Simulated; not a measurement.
Ti2Pd under pressure: fit and missing row

Ti2Pd, I4/mmm, a = 3.086 Å, c = 9.793 Å. The structure is a COD entry; whether it is the stable form wasn't checked. The program: PBEsol, PAW, 420 eV, Γ-centred 20×20×20 mesh on 3 atoms, Gaussian smearing 0.10 eV; no spin polarisation. Cell and atoms are relaxed at each pressure, and no other structure is tried, so the rows at high pressure may lie past a change of phase.

| V (Å³/atom) | P (GPa) |
| --- | --- |
| 13.014 | 40.00 |
| 14.018 | 19.99 |
| 14.686 | 9.99 |
| 15.086 | 4.99 |
| ? | 1.99 |
| 15.549 | 0.00 |
| 15.757 | -2.01 |

Take V0 = 15.549 Å³/atom, fit the third-order Birch–Murnaghan form to the other rows, and predict the missing volume.

With the Eulerian strain f = ½[(V0/V)^(2/3) − 1] and y = P/[3f(1 + 2f)^(5/2)], the form is the line y = B0 + 1.5 B0 (B0′ − 4) f. Rows (f, y): 0.06299, 157.3; 0.03577, 156.7; 0.01940, 156.1; 0.01018, 155.4; -0.00441, 155.3. Means f = 0.02479, y = 156.16; Σ(Δf)² = 0.002675, ΣΔfΔy = 0.08602; the slope is their ratio. y = 155.4 + 32.16 f GPa, so B0 = 155.4 GPa and B0′ = 4 + 2 × (32.16)/(3 × 155.4) = 4.14. P = 1.99 GPa is met at f = 0.00418 (y = 155.53), so V = V0 (1 + 2f)^(−3/2) = 15.356 Å³/atom. The run gave 15.355 Å³/atom, so the fit is 0.001 Å³/atom too high, within twice the rms miss on the fitted rows (0.0008 Å³/atom).

Cost: 7 of the runs behind this (inputs of 3 atoms) needed 65 to 77 s of wall time each (median 71 s), on one thread (processor not recorded). Of these: PBEsol cell relaxation, 72 s. Launch command: `dft run input.yaml --threads 1 --pin off --max-ram 1331MiB --backend cpu --events-out ev --progress --plain --runs-dir out`. The program was a development build.
